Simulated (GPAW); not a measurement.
The system is SiO2.

```
Si O
1.0
     3.97557    2.29530    2.61654
    -3.97557    2.29530    2.61654
     0.00000   -4.59060    2.61654
Si O
3 6
Cartesian
  -0.8574 -1.4851 3.9248
  -0.8574 1.4851 3.9248
  1.7148 0.0000 3.9248
  -1.3237 2.2953 2.6165
  2.6496 -0.0013 2.6165
  -1.3259 -2.2940 2.6165
  0.7574 1.3118 3.9248
  0.7574 -1.3118 3.9248
  -1.5148 0.0000 3.9248
```

The cell comes from a database or a generator and needn't be the stable form of this composition.

Base run:

- Program: GPAW 26.7.0
- Functional: BLYP
- Potentials or basis: PAW data sets generated in the run's folder for this functional
- Cutoff: 800 eV
- Basis: pw
- k mesh: 4 × 4 × 4
- Occupations: fermi-dirac, width 0.05 eV
- Spin: no spin polarisation

Its results: band gap on the k mesh 5.78 eV, direct; pressure 8.2 GPa; largest force 0.723 eV/Å.

Task: The run is repeated on the same cell with these changes: functional from BLYP to PBEsol. What comes out?

Result: Band gap on the k mesh 5.78 eV, direct; pressure 4.8 GPa; largest force 0.563 eV/Å.

PBEsol binds more tightly than BLYP, so the same cell stands under less pressure.

A k mesh can miss the band edges.

Not every run made on this cell is shown here.

Wall-clock times with 9 atoms in the input: BLYP single point, 66 s; PBEsol single point, 75 s. They ran on one thread of Arm Neoverse V2. This isn't a like-for-like benchmark. The hosts were shared, so the times are rough.
